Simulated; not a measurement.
**O-17 NMR of the central transition in K5CuCO5**

Cell: a computed structure from the Materials Project (it need not be an observed phase).

Space group Aem2 (No. 39); a = 8.8654, b = 10.9398, c = 10.6539 Å.

| site | Wyckoff | site symmetry | x | y | z |
| --- | --- | --- | --- | --- | --- |
| K1 | 4c | .m. | 0.7589 | 0.7500 | 0.7146 |
| K2 | 8d | 1 | 0.7486 | 0.0348 | 0.5042 |
| K4 | 4c | .m. | 0.7656 | 0.7500 | 0.3008 |
| K9 | 4b | ..2 | 0.5000 | 0.0000 | 0.2479 |
| Cu | 4a | ..2 | 0.0000 | 0.0000 | 0.2509 |
| C | 4c | .m. | 0.4859 | 0.2500 | 0.5209 |
| O15 | 8d | 1 | 0.7971 | 0.0137 | 0.2515 |
| O19 | 4c | .m. | 0.4411 | 0.7500 | 0.6272 |
| O20 | 8d | 1 | 0.4481 | 0.1466 | 0.4686 |

One atom of each set is listed; the run and its k-mesh use a cell of 24 atoms with edges of 8.87, 7.64, 7.64 Å.

The numbers come from a DFT calculation (r2SCAN, plane waves and PAW, scalar-relativistic, 500 eV cutoff, Γ-centred 3×3×3 k-points, Fermi–Dirac smearing 0.02 eV).

O-17 has I = 5/2 and Q = -25.58 mb (Pyykkö 2018); at 14.1 T its Larmor frequency is ν₀ = 81.4 MHz. Only the quadrupole interaction is simulated: positions count from each site's isotropic chemical shift, and J coupling is left out, as are shift anisotropy and dipolar coupling, which fast spinning averages.

Problem. Simulate the second-order pattern (fast magic-angle spinning, Gaussian broadening 0.04 kHz) of site O15 (1 Cu at 1.81 Å; also 5 K at 2.64–2.95 Å).

Solution. The calculation gives C_Q = -3.16 MHz and η = 0.11, so ν_Q = 0.474 MHz and the centre of gravity lies at -9.07 ppm (-0.739 kHz).

(offset (kHz), height): (-1.921, 0), (-1.863, 1), (-1.804, 6), (-1.746, 6), (-1.687, 6), (-1.629, 6), (-1.570, 7), (-1.512, 7), (-1.453, 7), (-1.395, 7), (-1.336, 7), (-1.278, 8), (-1.219, 22), (-1.161, 62), (-1.103, 88), (-1.044, 64), (-0.986, 52), (-0.927, 48), (-0.869, 45), (-0.810, 44), (-0.752, 44), (-0.693, 44), (-0.635, 45), (-0.576, 47), (-0.518, 51), (-0.459, 57), (-0.401, 68), (-0.342, 100), (-0.284, 90), (-0.225, 53), (-0.167, 3), (-0.109, 0)

At O15 V_zz points along its bond to Cu (within 1°).

The largest force is 0.8 eV/Å, so the atoms aren't at the calculated equilibrium and relaxing them would move these values.

The run took 1.7 min of wall time (1.7 min of CPU time) and 1.9 GiB at its peak, on 1 thread of Intel Xeon 6975P-C (Granite Rapids) (x86_64; 16 cores open to the job, memory cap 2.5 GiB, no GPU), a shared host with a load of 0.4 a core.
